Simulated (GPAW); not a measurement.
# CdTe (F-43m) in GPAW: settings compared, part 2 of 3

GPAW 26.7.0.

## Step 4: Equation of state, BLYP

Contents of run.py:

```python
import spglib
from ase import Atoms
from ase.eos import EquationOfState
from ase.io import Trajectory, read
from ase.units import GPa
from gpaw import GPAW, PW, setup_paths

setup_paths.insert(0, '.')

atoms = read('CdTe.cif')
cell, positions, numbers = spglib.find_primitive(
    (atoms.cell[:], atoms.get_scaled_positions(), atoms.numbers), symprec=1e-4)
atoms = Atoms(numbers, cell=cell, scaled_positions=positions, pbc=True)

traj = Trajectory('eos.traj', 'w')
volumes, energies = [], []
for x in [0.94, 0.96, 0.98, 1.0, 1.02, 1.04, 1.06]:
    a = atoms.copy()
    a.set_cell(atoms.cell * x**(1 / 3), scale_atoms=True)
    calc = GPAW(mode=PW(600),
                xc='BLYP',
                kpts={'size': (6, 6, 6), 'gamma': True},
                occupations={'name': 'fermi-dirac', 'width': 0.05},
                nbands=18,
                convergence={'density': 1e-05, 'energy': 1e-05},
                eigensolver='davidson',
                maxiter=150,
                txt=f'eos-{x:.2f}.txt')
    a.calc = calc
    energies.append(a.get_potential_energy(force_consistent=True))
    volumes.append(a.get_volume())
    p = -a.get_stress()[:3].mean() / GPa
    calc.write(f'eos-{x:.2f}.gpw')
    traj.write(a)
    print(f'{x:.2f} {volumes[-1]:10.4f} A^3 {energies[-1]:14.6f} eV {p:9.3f} GPa', flush=True)

v0, e0, B = EquationOfState(volumes, energies, eos='birchmurnaghan').fit()
print(f'V0 = {v0:.4f} A^3, E0 = {e0:.6f} eV, B0 = {B / GPa:.2f} GPa')
```

Contents of CdTe.cif:

```cif
data_CdTe
_cell_length_a 6.41000000
_cell_length_b 6.41000000
_cell_length_c 6.41000000
_cell_angle_alpha 90.00000000
_cell_angle_beta 90.00000000
_cell_angle_gamma 90.00000000
_space_group_name_H-M_alt 'F-43m'
_space_group_name_Hall 'F -4 2 3'
_space_group_IT_number 216
loop_
_space_group_symop_operation_xyz
'x,y,z'
'y,-x,-z'
'-x,-y,z'
'-y,x,-z'
'x,-y,-z'
'y,x,z'
'-x,y,-z'
'-y,-x,z'
'z,x,y'
'-z,y,-x'
'z,-x,-y'
'-z,-y,x'
'-z,x,-y'
'z,y,x'
'-z,-x,y'
'z,-y,-x'
'y,z,x'
'-x,-z,y'
'-y,z,-x'
'x,-z,-y'
'-y,-z,x'
'x,z,y'
'y,-z,-x'
'-x,z,-y'
'x,y+1/2,z+1/2'
'y,-x+1/2,-z+1/2'
'-x,-y+1/2,z+1/2'
'-y,x+1/2,-z+1/2'
'x,-y+1/2,-z+1/2'
'y,x+1/2,z+1/2'
'-x,y+1/2,-z+1/2'
'-y,-x+1/2,z+1/2'
'z,x+1/2,y+1/2'
'-z,y+1/2,-x+1/2'
'z,-x+1/2,-y+1/2'
'-z,-y+1/2,x+1/2'
'-z,x+1/2,-y+1/2'
'z,y+1/2,x+1/2'
'-z,-x+1/2,y+1/2'
'z,-y+1/2,-x+1/2'
'y,z+1/2,x+1/2'
'-x,-z+1/2,y+1/2'
'-y,z+1/2,-x+1/2'
'x,-z+1/2,-y+1/2'
'-y,-z+1/2,x+1/2'
'x,z+1/2,y+1/2'
'y,-z+1/2,-x+1/2'
'-x,z+1/2,-y+1/2'
'x+1/2,y,z+1/2'
'y+1/2,-x,-z+1/2'
'-x+1/2,-y,z+1/2'
'-y+1/2,x,-z+1/2'
'x+1/2,-y,-z+1/2'
'y+1/2,x,z+1/2'
'-x+1/2,y,-z+1/2'
'-y+1/2,-x,z+1/2'
'z+1/2,x,y+1/2'
'-z+1/2,y,-x+1/2'
'z+1/2,-x,-y+1/2'
'-z+1/2,-y,x+1/2'
'-z+1/2,x,-y+1/2'
'z+1/2,y,x+1/2'
'-z+1/2,-x,y+1/2'
'z+1/2,-y,-x+1/2'
'y+1/2,z,x+1/2'
'-x+1/2,-z,y+1/2'
'-y+1/2,z,-x+1/2'
'x+1/2,-z,-y+1/2'
'-y+1/2,-z,x+1/2'
'x+1/2,z,y+1/2'
'y+1/2,-z,-x+1/2'
'-x+1/2,z,-y+1/2'
'x+1/2,y+1/2,z'
'y+1/2,-x+1/2,-z'
'-x+1/2,-y+1/2,z'
'-y+1/2,x+1/2,-z'
'x+1/2,-y+1/2,-z'
'y+1/2,x+1/2,z'
'-x+1/2,y+1/2,-z'
'-y+1/2,-x+1/2,z'
'z+1/2,x+1/2,y'
'-z+1/2,y+1/2,-x'
'z+1/2,-x+1/2,-y'
'-z+1/2,-y+1/2,x'
'-z+1/2,x+1/2,-y'
'z+1/2,y+1/2,x'
'-z+1/2,-x+1/2,y'
'z+1/2,-y+1/2,-x'
'y+1/2,z+1/2,x'
'-x+1/2,-z+1/2,y'
'-y+1/2,z+1/2,-x'
'x+1/2,-z+1/2,-y'
'-y+1/2,-z+1/2,x'
'x+1/2,z+1/2,y'
'y+1/2,-z+1/2,-x'
'-x+1/2,z+1/2,-y'
loop_
_atom_site_label
_atom_site_type_symbol
_atom_site_symmetry_multiplicity
_atom_site_Wyckoff_symbol
_atom_site_fract_x
_atom_site_fract_y
_atom_site_fract_z
_atom_site_occupancy
Te1 Te 4 c 0.2500000000 0.2500000000 0.2500000000 1
Cd1 Cd 4 a 0.0000000000 0.0000000000 0.0000000000 1
```

Potentials or basis: PAW data sets generated in the run's folder for this functional, pw.

The run is started by

```
> gpaw-setup -f BLYP Cd Te
> OMP_NUM_THREADS=1 python run.py
```

The program printed:

```text
__  _  _
 | _ |_)|_||  |
 |__||  | ||/\| - 26.7.0

Input parameters:
  mode=PW(ecut=600.0),
  convergence={'density': 1e-05, 'energy': 1e-05},
  eigensolver=Davidson(niter=2),
  kpts=MonkhorstPack(size=(6, 6, 6), gamma=True),
  maxiter=150,
  nbands=18,
  occupations=Occupations(name='fermi-dirac', width=0.05),
  xc=XC(name='BLYP')

Diagonalizing LCAO Hamiltonian
Converting LCAO to pw mode

            Te

       Cd

Atoms  # Å, Bohr magnetons
|   | symbol |        x |        y |        z |    initial magnetic moments |
|---|--------|----------|----------|----------|-----------------------------|
| 0 |     Te | 1.580842 | 1.580842 | 1.580842 | ( 0.0000,  0.0000,  0.0000) |
| 1 |     Cd | 0.000000 | 0.000000 | 0.000000 | ( 0.0000,  0.0000,  0.0000) |

Unit cell  # Å
| periodic |        x |        y |        z |  lengths |    angles |
|----------|----------|----------|----------|----------|-----------|
|      yes | 0.000000 | 3.161684 | 3.161684 | 4.471296 | 60.000000 |
|      yes | 3.161684 | 0.000000 | 3.161684 | 4.471296 | 60.000000 |
|      yes | 3.161684 | 3.161684 | 0.000000 | 4.471296 | 60.000000 |

Number of symmetries: 24
Symmetry operations  # r_c * U_cc + t_c -> r_c
|    | kind |            matrix            |
|----|------|------------------------------|
|  0 |  E   |  1, 0, 0,  0, 1, 0,  0, 0, 1 |
|  1 |  σ   |  1, 0, 0,  0, 0, 1,  0, 1, 0 |
|  2 |  σ   |  1, 0,-1,  0, 1,-1,  0, 0,-1 |
|  3 |  C3  |  1, 0,-1,  0, 0,-1,  0, 1,-1 |
|  4 |  C3  |  1,-1, 0,  0,-1, 1,  0,-1, 0 |
|  5 |  σ   |  1,-1, 0,  0,-1, 0,  0,-1, 1 |
|  6 |  σ   |  0, 1, 0,  1, 0, 0,  0, 0, 1 |
|  7 |  C3  |  0, 1, 0,  0, 0, 1,  1, 0, 0 |
|  8 |  C2  |  0, 1,-1,  1, 0,-1,  0, 0,-1 |
|  9 |  S4  |  0, 1,-1,  0, 0,-1,  1, 0,-1 |
| 10 |  C3  |  0, 0, 1,  1, 0, 0,  0, 1, 0 |
| 11 |  σ   |  0, 0, 1,  0, 1, 0,  1, 0, 0 |
| 12 |  S4  |  0, 0,-1,  1, 0,-1,  0, 1,-1 |
| 13 |  C3  |  0, 0,-1,  0, 1,-1,  1, 0,-1 |
| 14 |  S4  |  0,-1, 1,  1,-1, 0,  0,-1, 0 |
| 15 |  C2  |  0,-1, 1,  0,-1, 0,  1,-1, 0 |
| 16 |  C3  |  0,-1, 0,  1,-1, 0,  0,-1, 1 |
| 17 |  S4  |  0,-1, 0,  0,-1, 1,  1,-1, 0 |
| 18 |  S4  | -1, 1, 0, -1, 0, 1, -1, 0, 0 |
| 19 |  C3  | -1, 1, 0, -1, 0, 0, -1, 0, 1 |
| 20 |  C3  | -1, 0, 1, -1, 1, 0, -1, 0, 0 |
| 21 |  S4  | -1, 0, 1, -1, 0, 0, -1, 1, 0 |
| 22 |  σ   | -1, 0, 0, -1, 1, 0, -1, 0, 1 |
| 23 |  C2  | -1, 0, 0, -1, 0, 1, -1, 1, 0 |

BZ-sampling:
  Number of BZ points: 216
  Number of IBZ points: 16

  Monkhorst-Pack size: [6, 6, 6]
  Monkhorst-Pack shift: [0.08333333333333333, 0.08333333333333333, 0.08333333333333333]

K-points  # in reciprocal-cell coordinates
|     |                                coordinates |     weight |
|-----|--------------------------------------------|------------|
|   0 | (  0.00000000,   0.00000000,   0.00000000) | 0.00462963 |
|   1 | (  0.16666667,   0.16666667,   0.00000000) | 0.02777778 |
|   2 | (  0.16666667,   0.16666667,   0.16666667) | 0.03703704 |
|   3 | (  0.33333333,   0.16666667,   0.16666667) | 0.05555556 |
|   4 | (  0.33333333,   0.33333333,  -0.33333333) | 0.05555556 |
|   5 | (  0.33333333,   0.33333333,   0.00000000) | 0.02777778 |
|   6 | (  0.33333333,   0.33333333,   0.16666667) | 0.11111111 |
|   7 | (  0.33333333,   0.33333333,   0.33333333) | 0.03703704 |
|   8 | (  0.50000000,   0.33333333,  -0.33333333) | 0.11111111 |
|   9 | (  0.50000000,   0.33333333,  -0.16666667) | 0.05555556 |
| ... |                                            |            |
|  15 | (  0.50000000,   0.50000000,   0.50000000) | 0.01851852 |

Plane wave coefficients: 2126
Cutoff: 600.0 eV

Spin-components: 1 (collinear spins)
Bands:           18
Projectors:      11
Spin-degeneracy: 2
Datatype:        complex128

Parallelization:
  kpt:    1
  domain: 1
  band:   1

Density:
  Valence electrons: 18.0
  Components: 1
  Grid points: [27 27 27]
  Charge: 0.0  # |e|

Potential:
  Grid points: [27 27 27]

species:
  Te:
    name:    Tellurium
    Z:       52.0
    valence: 6
    core:    46
    charge:  0.0  # [|e|]
    compensation charges:
      type: gauss
      rc: 0.36  # [Å]
      lmax: 2
    cutoffs:
      filter: 2.09  # [Å]
      core: 3.17  # [Å]
    projectors
    | kind |    occ | energy [eV] | rcut [Å] |
    |------|--------|-------------|----------|
    |   5s |  2.000 |     -14.974 |    1.180 |
    |   5p |  4.000 |      -5.797 |    1.196 |
    |    s |        |      12.238 |    1.180 |
    |    p |        |      21.414 |    1.196 |
    |    d |        |       0.000 |    1.238 |

    Using partial waves for Te as LCAO basis

  Cd:
    name:    Cadmium
    Z:       48.0
    valence: 12
    core:    36
    charge:  0.0  # [|e|]
    compensation charges:
      type: gauss
      rc: 0.38  # [Å]
      lmax: 2
    cutoffs:
      filter: 2.12  # [Å]
      core: 2.62  # [Å]
    projectors
    | kind |    occ | energy [eV] | rcut [Å] |
    |------|--------|-------------|----------|
    |   5s |  2.000 |      -5.646 |    1.191 |
    |   5p |  0.000 |      -1.192 |    1.228 |
    |   4d | 10.000 |     -11.572 |    1.164 |
    |    s |        |      21.565 |    1.191 |
    |    p |        |      26.020 |    1.228 |
    |    d |        |      15.639 |    1.164 |

    Using partial waves for Cd as LCAO basis

Reference energy: -336997.902357  # eV

eigensolver:
  Davidson
  Converge bands: occupied
  niter=2

density mixing:
  MSR1-Mixer
  Pratt-step length: 0.05
  Maximum mixing coefficient: 0.75
  Old densities: 10
  SVD Regularization: 0.005
  Good broyden scale: 1.0
  Trust region scale: 1.0
  Backstep threshold: 4.0
  History deletion threshold: 6.0
  Fourier metric: weight=20.0, sigma=0.015

occupation numbers:
  Fermi-Dirac:
    width: 0.0500  # eV

poisson solver:
  ecut: 4800.0  # eV

xc functional:
  name: BLYP with 2 nearest neighbor stencil

convergence criteria:
- Maximum integral of absolute [dens]ity change: 1e-05 electrons / valence electron
- Maximum [total energy] change in last 3 cyles: 1e-05 eV / valence electron
- Maximum integral of absolute [eigenst]ate change: 4e-08 eV^2 / valence electron
maximum number of iterations: 150

SCF iterations
|iter     | |      energy | eigst |  dens |
|---------|-|-------------|-------|-------|
|iter:   1| |   -3.931474 | -0.24 |       |
|iter:   2| |   -3.887821 | -2.09 | -1.23 |
|iter:   3| |   -3.711323 | -1.72 | -1.27 |
|iter:   4| |   -3.702823 | -3.09 | -1.75 |
|iter:   5| |   -3.702600 | -3.73 | -2.16 |
|iter:   6| |   -3.702663 | -4.47 | -2.71 |
|iter:   7| |   -3.702667c| -5.62 | -3.61 |
|iter:   8| |   -3.702668c| -6.32 | -3.96 |
|iter:   9| |   -3.702668c| -7.16 | -4.84 |
|iter:  10| |   -3.702668c| -7.85c| -5.44c|

Converged in 10 steps
Energy contributions relative to reference atoms: (reference = -336997.902357)

Energy contributions:
  Kinetic:          32.907215
  Coulomb:         -29.310497
  Zero:              0.236191
  External:          0.000000
  Xc:               -7.535576
  Entropy:          -0.000002
  Spinorbit:         0.000000
  ----------------------------
  Free energy:      -3.702669
  Extrapolated:     -3.702668

dipole moment: (-25.620125, -25.620125, -25.620125)  # |e|*Ang

Fermi level: 5.434
Eigenvalues  # (at kpt = [0.000, 0.000, 0.000])
| band index |      eig [eV] | occ [0-2] |
|------------|---------------|-----------|
|          0 |        -6.706 |     2.000 |
|          1 |        -3.627 |     2.000 |
|          2 |        -3.627 |     2.000 |
|          3 |        -3.627 |     2.000 |
|          4 |        -3.308 |     2.000 |
|          5 |        -3.308 |     2.000 |
[... 10 lines left out ...]
|         16 |        15.182 |     0.000 |
|         17 |        15.182 |     0.000 |

Gap: 0.916 eV
Transition (v -> c):
  (s=0, k=0, n=8, [0.00, 0.00, 0.00]) -> (s=0, k=0, n=9, [0.00, 0.00, 0.00])
No difference between direct/indirect transitions

Stress tensor  # eV/Ang^3
|         x |         y |         z |
|-----------|-----------|-----------|
| -0.056820 |  0.000000 | -0.000000 |
|  0.000000 | -0.056820 |  0.000000 |
| -0.000000 |  0.000000 | -0.056820 |

# Writing to eos-0.96.gpw (mode='')
```

Results:

| Item | Value |
| --- | --- |
| Equilibrium volume | 38.35 Å³/atom (rough: see the caveat) |
| Bulk modulus | 30 GPa (rough) |

Energy against volume, from the lowest point:
| volume (Å³/atom) | energy (meV/atom) |
| --- | --- |
| 30.947 | 165.36 |
| 31.605 | 124.85 |
| 32.263 | 90.23 |
| 32.922 | 60.93 |
| 33.580 | 36.43 |
| 34.239 | 16.26 |
| 34.897 | 0.00 |

Caveat: the minimum lies near or beyond the end of the volumes run. Spin-orbit coupling is left out, which matters for the levels of Te.

(Continued in part 3 of 3.)
